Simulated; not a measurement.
**Si with Fe replacing Si: gradients before and after relaxing the atoms**

Start: a supercell of Si (diamond type, Fd-3m) built from a structure deposited in the COD (the entry's cell lengths or inner coordinates differ somewhat from later room-temperature determinations), with all atoms left at the host's positions.

Space group F-43m (No. 216); a = 16.2814 Å.

| site | Wyckoff | site symmetry | x | y | z |
| --- | --- | --- | --- | --- | --- |
| Fe | 4d | -43m | 0.2500 | 0.7500 | 0.2500 |
| Si2 | 48h | ..m | 0.4167 | 0.7500 | 0.4167 |
| Si5 | 16e | .3m | 0.5833 | 0.5833 | 0.4167 |
| Si9 | 16e | .3m | 0.9167 | 0.4167 | 0.5833 |
| Si15 | 24g | 2.mm | 0.7500 | 0.4167 | 0.7500 |
| Si28 | 16e | .3m | 0.1667 | 0.8333 | 0.1667 |
| Si30 | 24f | 2.mm | 0.5000 | 0.8333 | 0.5000 |
| Si32 | 48h | ..m | 0.5000 | 0.6667 | 0.3333 |
| Si41 | 4b | -43m | 0.5000 | 0.5000 | 0.5000 |
| Si45 | 16e | .3m | 0.8333 | 0.3333 | 0.6667 |

One atom of each set is listed; the run and its k-mesh use a cell of 54 atoms with edges of 11.51, 11.51, 11.51 Å.

The numbers come from a DFT calculation (PBE, plane waves and PAW, scalar-relativistic, collinear spin, 420 eV cutoff, Γ-centred 2×2×2 k-points, Fermi–Dirac smearing 0.01 eV, cell charge -1). Start moments as typed (μB): 5 on each Fe, none on the rest. The program fits them to the shells of the files, so those used differ somewhat.

The largest force at the start is 1.1 eV/Å. Relaxing the ions at fixed cell moves them by 0.119 Å at most (atom 29, Si) and 0.035 Å rms.

```
site  moved (Å)              first shell before               first shell after  V_zz before (10²¹ V/m²)  η before
  Fe      0.000                  4 Si at 2.35 Å                  4 Si at 2.23 Å                     0.00         –
 Si2      0.028                  4 Si at 2.35 Å             4 Si at 2.35–2.36 Å                    -0.42      0.75
 Si5      0.004                  4 Si at 2.35 Å                  4 Si at 2.35 Å                     0.11      0.00
 Si9      0.006                  4 Si at 2.35 Å                  4 Si at 2.35 Å                     0.12      0.00
Si15      0.006                  4 Si at 2.35 Å                  4 Si at 2.35 Å                    0.081      0.94
Si28      0.119  1 Fe at 2.35 Å, 3 Si at 2.35 Å  1 Fe at 2.23 Å, 3 Si at 2.36 Å                    -1.33      0.00
Si30      0.006                  4 Si at 2.35 Å             4 Si at 2.35–2.36 Å                    -0.32      0.74
Si32      0.010                  4 Si at 2.35 Å                  4 Si at 2.35 Å                     0.17      0.14
```

Question: What are V_zz and η after the relaxation?

Answer: 

```csv
site,V_zz after,η after,change of V_zz
Fe,0.00,–,0.00
Si2,0.52,0.60,–
Si5,0.068,0.00,-0.04
Si9,0.16,0.00,+0.04
Si15,0.12,0.65,+0.04
Si28,-2.19,0.00,-0.86
Si30,0.46,0.44,–
Si32,0.26,0.32,+0.09
```

The largest change of V_zz along a kept axis is on Si28, from -1.33 to -2.19. Where |V_zz| stays above 0.1 and the axes keep their order, η moves most on Si32, from 0.14 to 0.32. On Si2, Si30 the largest principal value lies along another axis in the second run, so the two V_zz can't be compared directly. Other sites with |V_zz| of 0.02 or less aren't listed. The electronic state changes along with the positions (absolute moment from 1.8 to 1.2 μB), so the changes aren't those of geometry alone.

The defect repeats with the cell of 54 atoms, so it feels its images: sites between two images don't show the values beside a lone defect, and zeros or small values of η there can come from the images' arrangement. A uniform background compensates the cell's charge. The defect cell has no gap above 0.1 eV on its mesh, so the values can hang on the smearing and the k-mesh. The run lost most of its start moments on Fe; a state with other moments may lie lower.
Before: The neighbours have not yet relaxed around the defect (largest force 1.1 eV/Å), and relaxing can change the values around it severalfold.
After: The relaxation keeps the site symmetry -43m of the start, so the impurity can't leave its site; a distortion that would localise the partly filled state isn't explored.

Cost: of two timed runs behind this (inputs of 54 atoms), the shorter needed 44 s of wall time and the longer 1.8 min, on 4 threads of Arm Neoverse V2. Launch command: `dft run input.yaml --threads 4 --pin off --max-ram 8192MiB --backend cpu --events-out ev --progress --plain --runs-dir out`. The machines were shared, and the program was a development build.
